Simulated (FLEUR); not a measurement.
# TiPd (P4/mmm) in FLEUR: notebook, part 2 of 2

FLEUR MaX-R8.1 (later development tree). The steps go on from the part before.

### Step 3. Equation of state, r2SCAN, 14.39 Å³/atom (volume scaled by 0.94)

Changes to inp.xml since step 2:

```diff
@@ -6,3 +6,3 @@
    <calculationSetup>
-      <cutoffs Kmax="4.39" Gmax="13.6" GmaxXC="13.6" numbands="0"/>
+      <cutoffs Kmax="4.54" Gmax="14.1" GmaxXC="14.1" numbands="0"/>
       <scfLoop itmax="80" minDistance="0.0001" maxIterBroyd="30" imix="Anderson" alpha="0.05" precondParam="0.0" spinf="2.0" sdNocoIR="T"/>
@@ -27,3 +27,3 @@
       <xi:include xmlns:xi="http://www.w3.org/2001/XInclude" href="sym.xml"> </xi:include>
-      <bulkLattice scale="1.0">
+      <bulkLattice scale="0.9795861087">
          <bravaisMatrix>
@@ -37,3 +37,3 @@
       <species name="Palladium (Pd)" element="Pd" atomicNumber="46">
-         <mtSphere radius="2.46" gridPoints="813" logIncrement="0.016"/>
+         <mtSphere radius="2.39" gridPoints="813" logIncrement="0.016"/>
          <atomicCutoffs lmax="10" lnonsphr="10"/>
@@ -54,3 +54,3 @@
       <species name="Titanium (Ti)" element="Ti" atomicNumber="22">
-         <mtSphere radius="2.23" gridPoints="737" logIncrement="0.016"/>
+         <mtSphere radius="2.16" gridPoints="737" logIncrement="0.016"/>
          <atomicCutoffs lmax="9" lnonsphr="9"/>
```

Potentials or basis: all-electron, FLAPW.

Command:

```console
> inpgen -f crystal.txt -profile fastHighL
> # inp.xml edited to the form shown
> fleur_MPI
```

Run time: 2.5 min. Hardware: 1 thread of AMD EPYC, shared host; peak memory 0.09 GiB.

The run converged. Its results:

| Item | Value |
| --- | --- |
| Free energy | -160579.3533 eV |
| Band gap on the k mesh | none (metal or under the smearing width) |
| Valence electrons inside the program's atomic spheres | Pd 16.75; Ti 9.88 (radii Pd 2.39, Ti 2.16 bohr) |

Caveat: the meta-GGA is that of a development version, with a GGA for the radial functions and cores and without core tails.

### Step 4. Equation of state, r2SCAN, 14.70 Å³/atom (volume scaled by 0.96)

Changes to inp.xml since step 3:

```diff
@@ -27,3 +27,3 @@
       <xi:include xmlns:xi="http://www.w3.org/2001/XInclude" href="sym.xml"> </xi:include>
-      <bulkLattice scale="0.9795861087">
+      <bulkLattice scale="0.9864848297">
          <bravaisMatrix>
```

Command:

```console
> inpgen -f crystal.txt -profile fastHighL
> # inp.xml edited to the form shown
> fleur_MPI
```

Wall time 3 min (1 thread of AMD EPYC, shared host); peak memory 0.09 GiB.

The run converged. Its results:

```yaml
Free_energy: -160579.3899 eV
Band_gap_on_the_k_mesh: none (metal or under the smearing width)
Valence_electrons_inside_the_program's_atomic_spheres: Pd 16.72; Ti 9.86 (radii Pd 2.39, Ti 2.16 bohr)
```

Caveat: the meta-GGA is that of a development version, with a GGA for the radial functions and cores and without core tails.

### Step 5. Equation of state, r2SCAN, 15.31 Å³/atom

Changes to inp.xml since step 4:

```diff
@@ -27,3 +27,3 @@
       <xi:include xmlns:xi="http://www.w3.org/2001/XInclude" href="sym.xml"> </xi:include>
-      <bulkLattice scale="0.9864848297">
+      <bulkLattice scale="1.0000000000">
          <bravaisMatrix>
```

Command:

```console
> inpgen -f crystal.txt -profile fastHighL
> # inp.xml edited to the form shown
> fleur_MPI
```

Wall time 2.9 min (1 thread of AMD EPYC, shared host); peak memory 0.1 GiB.

It converged, with:

| Quantity | Value |
| --- | --- |
| Free energy | -160579.4163 eV |
| Band gap on the k mesh | none (metal or under the smearing width) |
| Valence electrons inside the program's atomic spheres | Pd 16.67; Ti 9.81 (radii Pd 2.39, Ti 2.16 bohr) |

Caveat: the meta-GGA is that of a development version, with a GGA for the radial functions and cores and without core tails.

### Step 6. Equation of state, r2SCAN, 15.93 Å³/atom (volume scaled by 1.04)

Changes to inp.xml since step 5:

```diff
@@ -27,3 +27,3 @@
       <xi:include xmlns:xi="http://www.w3.org/2001/XInclude" href="sym.xml"> </xi:include>
-      <bulkLattice scale="1.0000000000">
+      <bulkLattice scale="1.0131594038">
          <bravaisMatrix>
```

Potentials or basis: all-electron, FLAPW.

Command:

```console
> inpgen -f crystal.txt -profile fastHighL
> # inp.xml edited to the form shown
> fleur_MPI
```

Run time: 2.9 min. Hardware: 1 thread of AMD EPYC, shared host; peak memory 0.1 GiB.

Results (log left out):

```
Free energy                                           : -160579.3909 eV
Band gap on the k mesh                                : none (metal or under the smearing width)
Valence electrons inside the program's atomic spheres : Pd 16.62; Ti 9.78 (radii Pd 2.39, Ti 2.16 bohr)
```

Caveat: the meta-GGA is that of a development version, with a GGA for the radial functions and cores and without core tails.

### Step 7. Equation of state, r2SCAN, 16.23 Å³/atom (volume scaled by 1.06)

Changes to inp.xml since step 6:

```diff
@@ -27,3 +27,3 @@
       <xi:include xmlns:xi="http://www.w3.org/2001/XInclude" href="sym.xml"> </xi:include>
-      <bulkLattice scale="1.0131594038">
+      <bulkLattice scale="1.0196128224">
          <bravaisMatrix>
```

Command:

```console
> inpgen -f crystal.txt -profile fastHighL
> # inp.xml edited to the form shown
> fleur_MPI
```

It took 3.1 min on 1 thread of AMD EPYC, shared host; peak memory 0.1 GiB.

It converged, with:

| Item | Value |
| --- | --- |
| Free energy | -160579.3620 eV |
| Band gap on the k mesh | none (metal or under the smearing width) |
| Valence electrons inside the program's atomic spheres | Pd 16.60; Ti 9.76 (radii Pd 2.39, Ti 2.16 bohr) |

Caveat: the meta-GGA is that of a development version, with a GGA for the radial functions and cores and without core tails.

### Step 8. Equation of state, r2SCAN

No new run: the results of the series are fitted here.

What came out:

```
Equilibrium volume                        : 15.30 Å³/atom
Bulk modulus at fixed shape and positions : 170 GPa
```

Energy against volume, from the lowest point:
```
volume (Å³/atom)  energy (meV/atom)
          14.395              31.52
          14.701              13.20
          15.313               0.00
          15.926              12.72
          16.232              27.15
```

Caveat: the meta-GGA is that of a development version, with a GGA for the radial functions and cores and without core tails; the cell was scaled at fixed shape and fractional positions, which overstates the stiffness of a crystal with free parameters, most of all of layers and chains.
